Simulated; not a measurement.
TiS2:

```
CELL_PARAMETERS angstrom
3.41200 0.00000 0.00000
-1.70600 2.95488 0.00000
0.00000 0.00000 5.69500
ATOMIC_POSITIONS crystal
Ti 0.00000 0.00000 0.00000
S 0.66667 0.33333 0.75000
S 0.33333 0.66667 0.25000
```

Program: an electronic-structure code. Alike in all runs: task band structure; potentials or basis built-in PAW; no spin polarisation; cell as given; k mesh 5 × 5 × 3; smearing fermi-dirac 0.05 eV; the mesh is coarse, so values aren't converged.

Q: Order these runs on this cell by their pressure, lowest first.
A. level B3LYP; cutoff (eV) 420
B. level HF; cutoff (eV) 420
C. level r2SCAN50; cutoff (eV) 500
D. level HSE06; cutoff (eV) 420

A: C (-2.5 GPa), D (-1.0 GPa), A (3.0 GPa), B (6.7 GPa).

Caveats: all runs use coarse meshes; the PAW data sets come from PBE, with cores solved anew for the run's functional, which leaves a small shift of forces and pressure; the thresholds are loose for stress.

Run times: 4 timed runs behind this (inputs of 3 atoms) took 1.8 to 2.5 min of wall time each, on 2 threads of Intel Xeon Platinum 8375C (Ice Lake) or Intel Xeon Platinum 8488C (Sapphire Rapids). The hosts were shared, so the times are rough. The program was a development build.
